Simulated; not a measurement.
Run on NaFeO2 (R-3m) — free moments

Theory: DFT, PBE, all-electron LAPW, scalar-relativistic.

Command: `dft run input.yaml --threads 2 --pin off --max-ram 6144MiB --backend cpu --events-out ev --progress --plain --runs-dir out`

```yaml
crystal:
  lattice:
    - [1.5093688722, 0.8714345246, 5.311356463]
    - [-1.5093688722, 0.8714345246, 5.311356463]
    - [0.0, -1.7428690493, 5.311356463]
  atoms:
    - { symbol: Na, position: [0.0, 0.0, 0.0] }
    - { symbol: Fe, position: [0.5, 0.5, 0.5], spin: 0.8 }
    - { symbol: O, position: [0.778, 0.778, 0.778] }
    - { symbol: O, position: [0.222, 0.222, 0.222] }
magnetization:
  spin_polarized: true
kpoints:
  mp_grid: { grid: [10, 10, 10] }
scf:
  occupations: { method: fermi_dirac, width: 0.05 }
  lower_state_search: "off"
hamiltonian:
  xc: pbe
  pseudopotentials: { kind: all_electron, lapw: { basis_error: 0.001 } }
output:
  forces: true
  stress: true
  eigenvalues: false
  populations: true
  dos: { projected: true, de: 0.1, e_range: [-8, 5] }
```

The program prints:

```
settings of this run that can trade accuracy for cost: output.eigenvalues: false. Do not mix this run's numbers with those of runs without the same settings; the input reference describes each key
Na: projections on atomic orbitals take those of the free atom 1s2 2s2 2p6 3s1, of charge +0.00 (hamiltonian.pseudopotentials.projection_atoms)
Fe: projections on atomic orbitals take those of the free atom 1s2 2s2 2p6 3s2 3p6 3d6 4s2, of charge +0.00 (hamiltonian.pseudopotentials.projection_atoms)
O: projections on atomic orbitals take those of the free atom 1s2 2s2 2p4, of charge +0.00 (hamiltonian.pseudopotentials.projection_atoms)
LAPW: plane waves up to 10.641 Å⁻¹, error target 1.0e-3 eV per atom; small_component_spin mean_spin; O in spheres of 0.883 Å, 8 of its electrons in bands, Dirac shells []; Na in spheres of 1.070 Å, 9 of its electrons in bands, Dirac shells []; Fe in spheres of 1.070 Å, 16 of its electrons in bands, Dirac shells [] (how accurate: hamiltonian.pseudopotentials.lapw.basis_error, Limitations)
Engine: dft
Pseudopotentials: kind: all_electron
Pseudopotential: Na, LAPW, valence charge 9, lapw/all_electron/scalar/gaussian/Na, Koelling and Harmon's equation, gaussian nucleus
Pseudopotential: Fe, LAPW, valence charge 16, lapw/all_electron/scalar/gaussian/Fe, Koelling and Harmon's equation, gaussian nucleus
Pseudopotential: O, LAPW, valence charge 8, lapw/all_electron/scalar/gaussian/O, Koelling and Harmon's equation, gaussian nucleus
Functional definition: PBE
  parameter kappa = 0.804
  parameter beta = 0.06672455060314922
  exchange = pbe_x(kappa = kappa, mu = beta*pi^2/3)
  correlation = pbe_c(beta = beta)
Crystal: 4 atoms, lattice volume = 41.917 Å³
Basis set: ecut = 431.4444109249924 eV, 839 PW (Γ), FFT grids on a1−a3, a2−a3, a3, exchange–correlation at level 2
Bands: 26, of which v1, the nominal top of the filled ones, is band 21 counted from 1 (20 counted from 0)
Symmetry: 12 space group operations
Space group: R-3m (ITA 166), of the structure as read, at distance tolerance 3.5e-5 Å
Magnetic group: BNS 166.97 (UNI 1327), of the structure as read, at distance tolerance 3.5e-5 Å
k-points: 116 of 1000
Non-local potential: Na, projectors of the file, none
Non-local potential: Fe, projectors of the file, none
Non-local potential: O, projectors of the file, none
Initial density: superposition of atomic densities (chi_scale 0.1, normalization cell, long waves kept (reshape's long-wave potential 0.25 eV rms))
Starting moments: Σ|m| = 0.8 μB on 1 of 4 sites
Initial wavefunctions: plane waves of lowest kinetic energy (no species holds an atomic orbital)
Functional: x = pbe(κ = 0.804, μ = 0.2195149727645171), c = pbe(β = 0.06672455060314922)
iter 1 solved again at ethr=1.25e-2 eV; its pass at ethr=1.00e-1 eV (dr2=5.12e0 eV) is discarded
SCF iter   1: F=—  HF=-43153.313932 eV  |F-HF|=—  |Δ(HF+E_count)|=         —  Δρ=5.46e-2 (↑5.07e-2 ↓5.46e-2)  dr2=5.13e0  dr2_m=2.09e-2  M=0.999 μB ∫|m|=1.018 μB  β_m=1.00  ethr=1.25e-2  ⟨swp⟩=2.0  Hψ=40384  notcnv=0
preconditioner: auto → Kerker (q_TF=auto, 2.718 Å⁻¹)  [metal: Δε(μ)=0.002 eV  Ē_g=15.552 eV  σ=0.050 eV  W_gap=0.01  n_scr=16 (ndim 8)  ℏωp=29.8 eV  f_vac=0.000  D(μ)=5.93/eV (n_scr^D=98)]
[...]
the basis was enlarged: its passes take 1.8 MiB over the memory plan, 2 of 2 planned eigensolver slots
[...]
iter 15 solved again at ethr=8.32e-10 eV; its pass at ethr=9.37e-9 eV (dr2=3.41e-7 eV) is discarded
SCF iter  15: F=—  HF=-43151.219049 eV  |F-HF|=—  |Δ(HF+E_count)|=   7.32e-6  Δρ=1.54e-5 (↑1.39e-5 ↓1.54e-5)  dr2=3.41e-7  dr2_m=1.80e-8  M=1.000 μB ∫|m|=1.028 μB  β_m=0.90  ethr=8.32e-10  ⟨swp⟩=2.0  Hψ=31763  notcnv=0
[...]
E sigma→0 (E₀):  -43151.205837 eV
Entropy (-TS):   -0.026426 eV (-6.606 meV/atom)
Fermi energy:    10.375997 eV
--- Per-component energies (eV) ---
  E_band       = -2489.384417
  E_kinetic    = 43621.678530
  E_xc         = -2378.730561
  E_electrostatic = -84394.140593  (all electrons and nuclei)
  E_smearing   = -0.026426  (= −TS)
  E_closure    = 0.000000  (closes the sum)
  E_atoms      = -43125.581989  (free atoms, spherical and without spin; not in F)
  Σ components = -43151.219050   (vs F -43151.219050, Δ=0.00e0)
  Basis errors (estimates in eV, not in F): energy 3.6e-4 per atom: plane waves 3.1e-4 (1.8e-4 summed), levels above the bands 2.4e-95, relativity 1.3e-7, radial functions 5.3e-5, core shells 3.8e-7; eigenvalues (radial functions only) 6.7e-6; not estimated: angular momenta, meshes, grids; target (lapw.basis_error) 1.0e-3; muffin-tin radii O 0.883 Å, Na 1.070 Å, Fe 1.070 Å
--- Forces (eV/Å), atoms counted from 1 ---
  atom   1  Na     0.00000000    -0.00000000     0.00000000
  atom   2  Fe    -0.00000000     0.00000000    -0.00000000
  atom   3  O      0.00000000     0.00000000    -1.50787563
  atom   4  O     -0.00000000    -0.00000000     1.50787563
  max |Σ_I F_I| component: 2.22e-16 eV/Å
--- Stress (GPa, compression-positive) ---
       -4.379113       0.000000      -0.000000
        0.000000      -4.379113      -0.000000
       -0.000000      -0.000000      -0.089889
  P = ⅓ Tr σ = -2.9494 GPa (-29.494 kbar)
--- Band table (eV; the first three rows and the last of 232) ---
  k-point 0 ↑: bands = ["-496.3739", "-496.3739", "-77.5327", "-43.6203", "-43.6203", "-43.5057", "-42.1717", "-14.0747", "-14.0274", "-14.0274", "-9.9853", "-7.9186", "3.4765", "4.2262", "4.2262", "7.2418", "7.5630", "7.5630", "8.7624", "8.7624", "9.7687", "12.2750", "12.3885", "12.3885", "17.1465", "19.1708"]
  k-point 1 ↑: bands = ["-496.3739", "-496.3739", "-77.5322", "-43.6260", "-43.6216", "-43.5048", "-42.1697", "-14.0685", "-14.0497", "-14.0319", "-9.8806", "-7.9450", "3.6149", "4.1222", "4.3012", "6.9224", "7.2738", "7.3933", "8.9577", "8.9892", "9.7667", "12.0459", "12.3196", "12.6981", "17.4408", "19.4267"]
  k-point 2 ↑: bands = ["-496.3739", "-496.3739", "-77.5309", "-43.6409", "-43.6251", "-43.5026", "-42.1643", "-14.1069", "-14.0522", "-14.0435", "-9.5942", "-8.0176", "3.8495", "4.0565", "4.5082", "5.8147", "6.7711", "7.6031", "9.1642", "9.2742", "9.7035", "11.4164", "12.1958", "13.6396", "17.9402", "20.1301"]
  k-point 115 ↓: bands = ["-496.3478", "-496.3478", "-76.5262", "-42.6742", "-42.6742", "-42.4503", "-42.1715", "-14.0902", "-14.0278", "-14.0278", "-9.8087", "-7.9909", "4.3671", "4.4557", "4.4557", "6.2170", "7.5612", "7.5612", "9.6241", "9.6241", "10.9522", "12.8751", "12.8751", "13.7673", "16.2542", "18.8200"]
--- Löwdin populations: 4 sites ---
  site symbol       q [e]    m [muB]
     0     Na     10.2780    -0.0006
     1     Fe     24.8822     0.9204
     2      O      8.8490     0.0405
     3      O      8.8490     0.0405
  spilling = 0.002676 (of n_electrons = 53.000000)
settings of this run that can trade accuracy for cost: output.eigenvalues: false. Do not mix this run's numbers with those of runs without the same settings; the input reference describes each key
```

populations.tsv:

```
# site	symbol	l	j	q_up	q_dn
# orbitals = lowdin
# n_electrons = 53.000000
# spilling = 0.002676
# projection_atom_Na: 1s2 2s2 2p6 3s1
# projection_atom_Fe: 1s2 2s2 2p6 3s2 3p6 3d6 4s2
# projection_atom_O: 1s2 2s2 2p4
0	Na	0_1S	-	0.999911	0.999911
0	Na	0_2S	-	0.990180	0.990190
0	Na	0_3S	-	0.150984	0.151532
0	Na	1_2P	-	2.997619	2.997646
1	Fe	0_1S	-	0.999993	0.999993
1	Fe	0_2S	-	0.999637	0.999641
1	Fe	0_3S	-	0.990394	0.990553
1	Fe	0_4S	-	0.240649	0.231424
1	Fe	1_2P	-	2.999997	2.999997
1	Fe	1_3P	-	2.998844	2.998615
1	Fe	2_3D	-	3.671797	2.760648
2	O	0_1S	-	0.999412	0.999411
2	O	0_2S	-	0.907531	0.907865
2	O	1_2P	-	2.537815	2.496976
3	O	0_1S	-	0.999412	0.999411
3	O	0_2S	-	0.907531	0.907865
3	O	1_2P	-	2.537815	2.496976
```

Site moments (μB): Na1 0.00, Fe2 0.90, O3 0.03, O4 0.03. Cell moment 1.00 μB.

The magnetic group in the log treats spin as a scalar label, without spin–orbit coupling.

The runs typed with the search for lower states off end where their start leads. The magnetic state is the one that this cell and start allow. It needn't be the compound's measured order, which may need a larger cell or be absent.

It took 96 s on 2 threads of Intel(R) Xeon(R) Platinum 8259CL CPU @ 2.50GHz (Skylake/Cascade Lake), on a shared host, peak memory 1.2 GiB.
